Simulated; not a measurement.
The system is CrPdO2.

```xyz
4
Lattice="1.4721 0.8499 6.0194 -1.4721 0.8499 6.0194 0.0000 -1.6998 6.0194" Properties=species:S:1:pos:R:3 pbc="T T T"
Pd    0.0000    0.0000    0.0000
Cr    0.0000    0.0000    9.0291
O     0.0000    0.0000    2.0103
O     0.0000    0.0000   16.0478
```

The cell is a database's computed one.

* Program: an electronic-structure code
* Task: relaxation of cell and atoms
* Functional: PBEsol
* Dispersion: D3(BJ)
* Potentials or basis: built-in PAW
* Cutoff: 420 eV (not typed: the program's choice for these potentials)
* k mesh: 10 × 10 × 10
* Occupations: fermi-dirac, width 0.05 eV
* Spin: collinear spin, ferromagnetic start
* Starting moments: [0.0, 3.0, 0.0, 0.0] μB

At the start: volume 11.30 Å³/atom.

Problem. Where does the relaxation end?

Solution. It ends after 7 steps and the volume is 10.82 Å³/atom (-4.2 %); space group R-3m (No. 166, to 0.05 Å); moment 2.77 μB per cell.

The path:
```csv
step,energy change (eV),largest force (eV/Å),volume (Å³)
1,0.0000,0.2111,45.18
2,-0.0500,0.1822,43.81
3,-0.0572,0.0401,43.28
4,-0.0572,0.0100,43.32
5,-0.0510,0.0099,43.32
6,-0.0512,0.0003,43.27
7,-0.0510,0.0002,43.27
```

Final structure:
```
Pd Cr O
1.0
     1.44772    0.83584    5.96034
    -1.44772    0.83584    5.96034
     0.00000   -1.67168    5.96034
Pd Cr O
1 1 2
Direct
  0.00000 0.00000 0.00000
  0.50000 0.50000 0.50000
  0.11128 0.11128 0.11128
  0.88872 0.88872 0.88872
```

Caveat: the plane-wave basis is chosen anew once the cell has moved, so the energies of steps on either side of that aren't comparable; the pressure holds a Pulay correction of +0.7 GPa for the finite cutoff; a cell with one magnetic atom can't hold antiferromagnetic order, which such compounds often take; pairwise dispersion overbinds metals, which lowers pressure and volume; the PAW data sets come from PBE, with cores solved anew for the run's functional, which leaves a small shift of forces and pressure.

Cost: the PBEsol+D3(BJ) cell relaxation behind this (4 atoms in its input) took 20 s of wall time on 2 threads of AMD EPYC 9R45 (Zen 5), with a peak memory of 0.66 GiB. Launch command: `dft run input.yaml --threads 2 --pin off --max-ram 5632MiB --backend cpu --events-out ev --progress --plain --runs-dir out`. The host was shared with other jobs. The program was a development build.
